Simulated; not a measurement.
**MgTe: the effect of functional**

MgTe:

```
Te Mg
1.0
     0.00000    3.25340    3.25340
     3.25340    0.00000    3.25340
     3.25340    3.25340    0.00000
Te Mg
1 1
Direct
  0.25000 0.25000 0.25000
  0.00000 0.00000 0.00000
```

The cell comes from a database or a generator and needn't be the stable form of this composition.

The cell isn't the ideal one: volume scaled by 1.02.

Alike in all runs:

| Property | Result |
| --- | --- |
| Program | unnamed code |
| Task | single point |
| Potentials or basis | all-electron LAPW, scalar-relativistic |
| Basis error allowed | 0.001 eV/atom |
| k mesh | 7 × 7 × 7 |
| Occupations | fermi-dirac, width 0.05 eV |
| Spin | no spin polarisation |

```csv
functional,cutoff,gap on the mesh (eV),pressure (GPa)
LDA,196 eV (chosen from the basis error),?,?
PBEsol,195 eV (chosen from the basis error),2.21,-1.1
r2SCAN,195 eV (chosen from the basis error),3.02,-0.7
```

What does the run with functional LDA give?

gap on the mesh 2.10 eV; pressure -2.2 GPa.

Caveats: spin-orbit coupling is left out, which moves the levels of the heavy elements; an odd mesh through Γ misses points on the zone boundary, where band edges often lie (some runs).

Wall-clock times with 2 atoms in the input: PBEsol single point, 15 s; LDA single point, 16 s; r2SCAN single point, 21 s. They ran on one thread of Intel Xeon at 2.5 GHz (Skylake/Cascade Lake). Each time covers all that its run computed. The hosts were shared, and the program was a development build.
